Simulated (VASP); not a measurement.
# Sr3SnO (Pm-3m) in VASP: reference runs

How does Sr3SnO come out in PBE? The cell is run as given and disturbed.

Program: VASP 6.6.1. These are calculated values, not measurements. Logs are shortened: lines on timing, memory, paths and dates and some standing lists are left out, and cuts for length are marked.

## Step 1: The crystal as given

The structure is cubic, space group Pm-3m (No. 221). Conventional cell: a = 5.120 Å, b = 5.120 Å, c = 5.120 Å, α = 90.00°, β = 90.00°, γ = 90.00°. Sn (site symmetry m-3m) has 12 Sr at 3.62 Å as nearest neighbours. Sr (site symmetry 4/mmm) has 2 O at 2.56 Å as nearest neighbours. O (site symmetry m-3m) has 6 Sr at 2.56 Å as nearest neighbours.

## Step 2: Single point, PBE

The input, INCAR:

```
PREC = Accurate
ENCUT = 520
EDIFF = 1E-7
ISMEAR = -1
SIGMA = 0.05
LREAL = False
LASPH = True
NELM = 80
ALGO = Normal
ISIF = 2
LWAVE = False
LCHARG = False
GGA = PE
NBANDS = 33
```

The input, KPOINTS:

```
regular mesh
0
Gamma
  5 5 5
```

The input, POSCAR:

```
Sr3SnO
1.0
    5.1200000000      0.0000000000      0.0000000000
    0.0000000000      5.1200000000      0.0000000000
    0.0000000000      0.0000000000      5.1200000000
Sn Sr O
1 3 1
Direct
    0.0000000000      0.0000000000      0.0000000000
    0.5000000000      0.5000000000      0.0000000000
    0.5000000000      0.0000000000      0.5000000000
    0.0000000000      0.5000000000      0.5000000000
    0.5000000000      0.5000000000      0.5000000000
```

Potentials or basis: VASP PAW PBE potentials, release 64 (Sn_d, Sr_sv, O).

Launch:

```bash
$ cat potpaw_PBE.64/Sn_d/POTCAR potpaw_PBE.64/Sr_sv/POTCAR potpaw_PBE.64/O/POTCAR > POTCAR
$ mpirun -np 1 vasp_std > vasp.out
```

OUTCAR:

```text
PREC = Accurate
   ENCUT = 520
   EDIFF = 1E-7
   ISMEAR = -1
   LREAL = False
   LASPH = True
   NELM = 80
   ISIF = 2
   GGA = PE

 ion  position               nearest neighbor table
   1  0.000  0.000  0.000-   2 3.62   3 3.62   4 3.62   3 3.62   4 3.62   2 3.62   4 3.62   4 3.62
                             2 3.62   3 3.62   3 3.62   2 3.62
   2  0.500  0.500  0.000-   5 2.56   5 2.56   4 3.62   1 3.62   3 3.62   4 3.62   3 3.62   1 3.62
                             3 3.62   3 3.62   1 3.62   4 3.62   4 3.62   1 3.62
   3  0.500  0.000  0.500-   5 2.56   5 2.56   4 3.62   1 3.62   1 3.62   2 3.62   2 3.62   4 3.62
                             2 3.62   2 3.62   1 3.62   4 3.62   1 3.62   4 3.62
   4  0.000  0.500  0.500-   5 2.56   5 2.56   3 3.62   1 3.62   1 3.62   2 3.62   1 3.62   3 3.62
                             1 3.62   2 3.62   3 3.62   2 3.62   2 3.62   3 3.62
   5  0.500  0.500  0.500-   2 2.56   3 2.56   4 2.56   2 2.56   3 2.56   4 2.56

  LATTYP: Found a simple cubic cell.
 ALAT       =     5.1200000000

  Lattice vectors:

 A1 = (   5.1200000000,   0.0000000000,   0.0000000000)
 A2 = (   0.0000000000,   5.1200000000,   0.0000000000)
 A3 = (   0.0000000000,   0.0000000000,   5.1200000000)

Analysis of symmetry for initial positions (statically):
=====================================================================
 Subroutine PRICEL returns:
 Original cell was already a primitive cell.

 Routine SETGRP: Setting up the symmetry group for a
 simple cubic supercell.

 Subroutine GETGRP returns: Found 48 space group operations
 (whereof 48 operations were pure point group operations)
 out of a pool of 48 trial point group operations.

The static configuration has the point symmetry O_h .

Analysis of symmetry for dynamics (positions and initial velocities):
=====================================================================
 Subroutine PRICEL returns:
 Original cell was already a primitive cell.

 Routine SETGRP: Setting up the symmetry group for a
 simple cubic supercell.

 Subroutine GETGRP returns: Found 48 space group operations
 (whereof 48 operations were pure point group operations)
 out of a pool of 48 trial point group operations.

The dynamic configuration has the point symmetry O_h .

 Subroutine INISYM returns: Found 48 space group operations
 (whereof 48 operations are pure point group operations),
 and found     1 'primitive' translations

----------------------------------------------------------------------------------------

                                     Primitive cell

  volume of cell :     134.2177

  direct lattice vectors                    reciprocal lattice vectors
     5.120000000  0.000000000  0.000000000     0.195312500  0.000000000  0.000000000
     0.000000000  5.120000000  0.000000000     0.000000000  0.195312500  0.000000000
     0.000000000  0.000000000  5.120000000     0.000000000  0.000000000  0.195312500

  length of vectors
     5.120000000  5.120000000  5.120000000     0.195312500  0.195312500  0.195312500

  position of ions in fractional coordinates (direct lattice)
     0.000000000  0.000000000  0.000000000
     0.500000000  0.500000000  0.000000000
     0.500000000  0.000000000  0.500000000
     0.000000000  0.500000000  0.500000000
     0.500000000  0.500000000  0.500000000

  ion indices of the primitive-cell ions
   primitive index   ion index
                 1           1
                 2           2
                 3           3
                 4           4
                 5           5

----------------------------------------------------------------------------------------

 KPOINTS: regular mesh

Automatic generation of k-mesh.
 Grid dimensions read from file:
 generate k-points for:    5    5    5

 Generating k-lattice:

  Cartesian coordinates                     Fractional coordinates (reciprocal lattice)
     0.039062500  0.000000000  0.000000000     0.200000000  0.000000000  0.000000000
     0.000000000  0.039062500  0.000000000     0.000000000  0.200000000  0.000000000
     0.000000000  0.000000000  0.039062500     0.000000000  0.000000000  0.200000000

  Length of vectors
     0.039062500  0.039062500  0.039062500

  Shift w.r.t. Gamma in fractional coordinates (k-lattice)
     0.000000000  0.000000000  0.000000000

 Subroutine IBZKPT returns following result:
 ===========================================

 Found     10 irreducible k-points:

 Following reciprocal coordinates:
            Coordinates               Weight
  0.000000  0.000000  0.000000      1.000000
  0.200000  0.000000  0.000000      6.000000
  0.400000  0.000000  0.000000      6.000000
  0.200000  0.200000  0.000000     12.000000
  0.400000  0.200000  0.000000     24.000000
  0.400000  0.400000  0.000000     12.000000
  0.200000  0.200000  0.200000      8.000000
  0.400000  0.200000  0.200000     24.000000
  0.400000  0.400000  0.200000     24.000000
  0.400000  0.400000  0.400000      8.000000
   k-points           NKPTS =     10   k-points in BZ     NKDIM =     10   number of bands    NBANDS=     33
   number of dos      NEDOS =    301   number of ions     NIONS =      5
   total plane-waves  NPLWV =  64000
   dimension x,y,z NGX =    40 NGY =   40 NGZ =   40
   dimension x,y,z NGXF=    80 NGYF=   80 NGZF=   80
   ions per type =               1   3   1
   NGX,Y,Z   is equivalent  to a cutoff of  12.99, 12.99, 12.99 a.u.
   NGXF,Y,Z  is equivalent  to a cutoff of  25.98, 25.98, 25.98 a.u.
 SYSTEM =  unknown system
   PREC   = accura    normal or accurate (medium, high low for compatibility)
   ISTART =      0    job   : 0-new  1-cont  2-samecut
   ICHARG =      2    charge: 1-file 2-atom 10-const
   ISPIN  =      1    spin polarized calculation?
   LNONCOLLINEAR =      F non collinear calculations
   LSORBIT =      F    spin-orbit coupling
   LASPH  =      T    aspherical Exc in radial PAW
   ENCUT  =  520.0 eV  38.22 Ry    6.18 a.u.   9.52  9.52  9.52*2*pi/ulx,y,z
   NELM   =     80;   NELMIN=  2; NELMDL= -5     # of ELM steps
   EDIFF  = 0.1E-06   stopping-criterion for ELM
   LREAL  =      F    real-space projection
   EDIFFG = 0.1E-05   stopping-criterion for IOM
   NSW    =      0    number of steps for IOM
   IBRION =     -1    ionic relax: 0-MD 1-quasi-New 2-CG
   NFREE  =      0    steps in history (QN), initial steepest desc. (CG)
   ISIF   =      2    stress and relaxation
   ISYM   =      2    0-nonsym 1-usesym 2-fastsym
   POTIM  = 0.5000    time-step for ionic-motion
   TEBEG  =    0.0;   TEEND  =   0.0 temperature during run
   PSTRESS=    0.0 pullay stress
   NELECT =      50.0000    total number of electrons
   NUPDOWN=      -1.0000    fix difference up-down
   EMIN   =  10.00;   EMAX   =-10.00  energy-range for DOS
   EFERMI =   0.00;   METHOD = LEGACY
   ISMEAR =    -1;   SIGMA  =   0.05  broadening in eV -4-tet -1-fermi 0-gaus
   EFERMI_NEDOS =   21; number of points for ismear=-14 and -15
   IALGO  =     38    algorithm
   IMIX   =      4    mixing-type and parameters
     AMIX     =   0.40;   BMIX     =  1.00
     AMIX_MAG =   1.60;   BMIX_MAG =  1.00
  volume/ion in A,a.u.               =      26.84       181.15
  Fermi-wavevector in a.u.,A,eV,Ry     =   1.177954  2.226010 18.879102  1.387575
  Thomas-Fermi vector in A             =   2.314291
   LORBIT       =      0    0 simple, 1 ext, 2 COOP (PROOUT), +10 PAW based schemes
   GGA     = PE    functional components
   LHFCALC =     F    Hartree Fock is set to
   AEXX    =    0.0000 exact exchange contribution
   IVDW    =     0    specifies the selected vdW correction
   LEPSILON=     F    determine dielectric tensor
   LRPA    =     F    only Hartree local field effects (RPA)
 non-spin polarized calculation
  energy-cutoff  :      520.00
  volume of cell :      134.22
 maximum number of plane-waves:      3695
 NGX is ok and might be reduce to    40
   NGX = 19   NGY = 19   NGZ = 19

 number of electron      50.0000010 magnetization

 Free energy of the ion-electron system (eV)
  ---------------------------------------------------
  ext. energy  EPLUGINS =         0.00000000
  ---------------------------------------------------
  free energy    TOTEN  =       -21.22589643 eV

  energy without entropy =      -21.22329567  energy(sigma->0) =      -21.22459605

 E-fermi :   4.4733     XC(G=0):  -9.3470

 val. band max:        4.2738011400   @ k =   0.0000   0.0000   0.0000
 cond. band min:       4.5407487850   @ k =   0.0000   0.0000   0.0000
 fundamental gap:      0.2669476450
 Fermi energy:         4.4733463351

 k-point     1 :       0.0000    0.0000    0.0000
  band No.  band energies     occupation
      1     -31.4933      2.00000
      2     -31.3663      2.00000
      3     -31.3663      2.00000
      4     -16.0227      2.00000
      5     -16.0227      2.00000
      6     -16.0227      2.00000
[... 25 lines left out ...]
     32       8.4746      0.00000
     33       8.5224      0.00000

 k-point     2 :       0.2000    0.0000    0.0000
  band No.  band energies     occupation
      1     -31.4826      2.00000
      2     -31.3766      2.00000
      3     -31.3661      2.00000
      4     -16.0243      2.00000
      5     -16.0243      2.00000
      6     -16.0226      2.00000
[... 25 lines left out ...]
     32       8.0322      0.00000
     33       8.7725      0.00000
[... 250 lines left out ...]
     32       8.0135      0.00000
     33       8.2502      0.00000

 k-point    10 :       0.4000    0.4000    0.4000
  band No.  band energies     occupation
      1     -31.4148      2.00000
      2     -31.4026      2.00000
      3     -31.4026      2.00000
      4     -16.0240      2.00000
      5     -16.0236      2.00000
      6     -16.0236      2.00000
[... 25 lines left out ...]
     32       8.0704      0.00000
     33       8.9926      0.00000

------------------------ aborting loop because EDIFF is reached ----------------------------------------

  FORCE on cell =-STRESS in cart. coord.  units (eV):
  Direction    XX          YY          ZZ          XY          YZ          ZX
  --------------------------------------------------------------------------------------
  -------------------------------------------------------------------------------------
  Total        1.3733193      1.3733193      1.3733193      0.0000000      0.0000000     -0.0000000
  in kB       16.3935201     16.3935201     16.3935201      0.0000000      0.0000000     -0.0000000
  external PRESSURE =      16.3935201 kB  Pullay stress =       0.0000000 kB

 VOLUME and BASIS-vectors are now :
 -----------------------------------------------------------------------------
  energy-cutoff  :      520.00
  volume of cell :      134.22
      direct lattice vectors                 reciprocal lattice vectors
     5.120000000  0.000000000  0.000000000     0.195312500  0.000000000  0.000000000
     0.000000000  5.120000000  0.000000000     0.000000000  0.195312500  0.000000000
     0.000000000  0.000000000  5.120000000     0.000000000  0.000000000  0.195312500

 POSITION                                       TOTAL-FORCE (eV/Angst)
 -----------------------------------------------------------------------------------
      0.00000      0.00000      0.00000         0.000000      0.000000      0.000000
      2.56000      2.56000      0.00000         0.000000      0.000000      0.000000
      2.56000      0.00000      2.56000         0.000000      0.000000      0.000000
      0.00000      2.56000      2.56000         0.000000      0.000000      0.000000
      2.56000      2.56000      2.56000         0.000000      0.000000      0.000000
 -----------------------------------------------------------------------------------
    total drift:                                0.000000      0.000000     -0.000000

  FREE ENERGIE OF THE ION-ELECTRON SYSTEM (eV)
  ---------------------------------------------------
  free  energy   TOTEN  =       -21.2258964324 eV

  energy  without entropy=      -21.2232956703  energy(sigma->0) =      -21.22459605
```

It took 30 s on 1 thread of AMD EPYC 9R45 (Zen 5), shared host; peak memory 0.22 GiB.

Results:

* Free energy: -21.2259 eV
* Pressure: 1.6 GPa
* Band gap on the k mesh: none (metal or under the smearing width)

## Step 3: Single point, PBE (atoms moved at random, drawn with an rms of 0.05 Å)

The input, INCAR:

```
SYSTEM = Sr3SnO
PREC = Accurate
ENCUT = 520
EDIFF = 1E-7
ISMEAR = -1
SIGMA = 0.05
LREAL = .False.
LASPH = .True.
NELM = 100
ALGO = Normal
ISIF = 2
LWAVE = .False.
LCHARG = .True.
GGA = PE
LELF = .True.
LVHAR = .True.
NBANDS = 33
```

The input, KPOINTS:

```
regular mesh
0
Gamma
  5 5 5
  0 0 0
```

The input, POSCAR:

```
Sr3SnO
1.0
    5.1200000000      0.0000000000      0.0000000000
    0.0000000000      5.1200000000      0.0000000000
    0.0000000000      0.0000000000      5.1200000000
Sn Sr O
1 3 1
Direct
   -0.0005610000      0.0030460000     -0.0171820000
    0.5081050000      0.5057130000     -0.0013120000
    0.5003290000     -0.0065960000      0.4987300000
    0.0006960000      0.4966250000      0.5011600000
    0.5039480000      0.5052240000      0.5003060000
```

Potentials or basis: VASP PAW PBE potentials, release 64 (Sn_d, Sr_sv, O).

Launch:

```bash
$ cat potpaw_PBE.64/Sn_d/POTCAR potpaw_PBE.64/Sr_sv/POTCAR potpaw_PBE.64/O/POTCAR > POTCAR
$ mpirun -np 1 vasp_std > vasp.out
```

Run time: 3.4 min. Hardware: 1 thread of AMD EPYC 9R45 (Zen 5), shared host; peak memory 0.38 GiB.

Results (log left out):

```yaml
Free_energy: -21.2063 eV
Pressure: 1.7 GPa
Largest_force: 0.290 eV/Å
Band_gap_on_the_k_mesh: none (metal or under the smearing width)
```

Forces on the atoms (eV/Å):
```
Sn   0.046 -0.029  0.204
Sr  -0.103 -0.123  0.000
Sr  -0.010  0.286 -0.050
Sr   0.101 -0.013 -0.080
O   -0.034 -0.121 -0.075
```

Stress tensor (GPa, compression positive):
```
 1.69 -0.01  0.00
-0.01  1.81 -0.04
 0.00 -0.04  1.70
```

Levels at points of the mesh, in eV from the Fermi level:
```tsv
k point	band 23	band 24	band 25	band 26	band 27	band 28
(0.00, 0.00, 0.00)	-0.30	-0.21	0.03	0.05	0.16	0.56
```
